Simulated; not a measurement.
## NiPt under changes of volume

One of the cells (13.423 Å³/atom); the others are scaled copies at fixed shape and fractional positions:

```xyz
2
Lattice="1.3536 0.7815 4.2296 -1.3536 0.7815 4.2296 0.0000 -1.5630 4.2296" Properties=species:S:1:pos:R:3 pbc="T T T"
Pt    0.0000    0.0000    6.3445
Ni    0.0000    0.0000    0.0000
```

The cell comes from a database or a generator and needn't be the stable form of this composition.

- Program: an electronic-structure code
- Functional: LDA
- Potentials or basis: built-in PAW
- Cutoff: 420 eV (not typed: the program's choice for these potentials)
- k mesh: 11 × 11 × 11
- Occupations: fermi-dirac, width 0.05 eV
- Spin: collinear spin, ferromagnetic start
- Starting moments: [0.0, 1.0] μB

```csv
volume (Å³/atom),energy over the lowest point (meV/atom),pressure (GPa),moment (μB per cell)
12.617,0.00,1.6,0.95
12.886,2.14,-4.0,0.97
13.154,13.12,-8.9,0.99
13.423,31.88,-13.3,1.00
13.691,57.49,-17.1,1.01
13.960,89.09,-20.4,1.02
14.228,?,?,?
```

Task: What does the run at 14.228 Å³/atom give?

Result: Energy over the lowest point 125.95 meV/atom; pressure -23.3 GPa; moment 1.03 μB per cell.

Worked out: A Birch-Murnaghan fit of order 3 (a polynomial in V^(-2/3)) to the other rows has its minimum at 12.69 Å³/atom with B0 = V·E''(V) = 274 GPa and B' = 5.1 at fixed shape and positions, which overstates the stiffness. It gives 125.85 meV/atom at 14.228 Å³/atom, against the run's 125.95, and -dE/dV = -23.4 GPa, against -23.3. A straight line through the other rows of the moment, of slope 0.0511 μB per Å³/atom, extrapolates to 1.04 μB, against the run's 1.03.

Energies are extrapolated to zero smearing.

Caveats: the PAW data sets come from PBE, with cores solved anew for the run's functional, which leaves a small shift of forces and pressure.

Timing: 7 timed runs behind this (LDA single point; inputs of 2 atoms) took 12 to 19 s of wall time each (median 12 s), on one thread of Intel Xeon at 2.3 GHz. Launch command: `dft run input.yaml --threads 1 --pin off --max-ram 3584MiB --backend cpu --events-out ev --progress --plain --runs-dir out`. The hosts were shared with other jobs. The program was a development build.
